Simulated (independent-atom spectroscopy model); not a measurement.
LiBr: X-ray fluorescence

Material: LiBr, density 2.904 g/cm³ (from a DFT-relaxed cell). Simulated primary fluorescence of a thick homogeneous sample (Sherman equation, xraylib cascade cross sections); no secondary enhancement or detector response. Only a fixed set of main lines is modelled (Kα, Kβ; from Sc Lℓ, Lη, Lα, Lβ1-4,6,15, Lγ1-3; from Gd Mα and Mβ, which are rough), and Siegbahn partners within 80 eV are merged at their weighted mean. Lines under 1 keV or 0.3 % are left out.

Conditions: 17.479 keV photons, incidence 30°, take-off 60° from the surface.

| energy (keV) | assignment | relative intensity | depth (μm) |
| --- | --- | --- | --- |
| 1.481 | Br Lα1,2 | 0.42 | 2.8 |
| 11.908 | Br Kα1,2 | 100.0 | 20 |
| 13.290 | Br Kβ1,3 | 16.0 | 21 |
| 13.469 | Br Kβ2 | 1.2 | 21 |

The depth is the 1/e sampling depth of each line in this geometry.

No peak is listed for Li: its lines are not excited, lie outside the range or fall under the cut.
